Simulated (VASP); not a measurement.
A run of VASP 6.6.1 is set up as follows.

File INCAR:

```
SYSTEM = MgTe2
ALGO = Fast
EDIFF = 1E-6
ENCUT = 520
GGA = PE
ISIF = 2
ISMEAR = 0
LASPH = .True.
LCHARG = .False.
LREAL = .False.
LWAVE = .False.
NBANDS = 40
NELM = 100
PREC = Accurate
SIGMA = 0.1
```

KPOINTS

```
k-points
0
Gamma
  4 4 4
  0 0 0
```

POSCAR

```
MgTe2
1.0
    7.0874481200      0.0000000000      0.0000000000
    0.0000000000      7.0874481200      0.0000000000
    0.0000000000      0.0000000000      7.0874481200
Mg Te
4 8
Direct
    0.0000000000      0.0000000000      0.0000000000
    0.5000000000      0.0000000000      0.5000000000
    0.5000000000      0.5000000000      0.0000000000
    0.0000000000      0.5000000000      0.5000000000
    0.3872248500      0.3872248500      0.3872248500
    0.1127751400      0.6127751500      0.8872248500
    0.8872248500      0.1127751400      0.6127751500
    0.6127751500      0.8872248500      0.1127751400
    0.6127751500      0.6127751500      0.6127751500
    0.8872248500      0.3872248500      0.1127751400
    0.1127751400      0.8872248500      0.3872248500
    0.3872248500      0.1127751400      0.8872248500
```

Potentials or basis: VASP PAW PBE potentials, release 64 (Mg, Te).

Command:

```console
$ cat potpaw_PBE.64/Mg/POTCAR potpaw_PBE.64/Te/POTCAR > POTCAR
$ mpirun -np 1 vasp_std > vasp.out
```

**Question.** Predict the band gap on the k mesh.

**Answer.** 1.16 eV, indirect (least direct gap 1.17 eV).

**Question.** What does it give for the largest force?

**Answer.** 0.151 eV/Å.

**Question.** Estimate the pressure.

**Answer.** 0.5 GPa.

Forces on the atoms (eV/Å):
```
Mg   0.000  0.000  0.000
Mg   0.000  0.000  0.000
Mg   0.000  0.000  0.000
Mg   0.000  0.000  0.000
Te  -0.087 -0.087 -0.087
Te   0.087  0.087 -0.087
Te  -0.087  0.087  0.087
Te   0.087 -0.087  0.087
Te   0.087  0.087  0.087
Te  -0.087 -0.087  0.087
Te   0.087 -0.087 -0.087
Te  -0.087  0.087 -0.087
```

Caveat: spin-orbit coupling is left out, which moves the levels of the heavy elements. A k mesh can miss the band edges.

The PBE single point behind this (12 atoms in its input) needed 1.9 min on one MPI rank of Intel Xeon 6975P-C (Granite Rapids). The host was shared, so the time is rough.
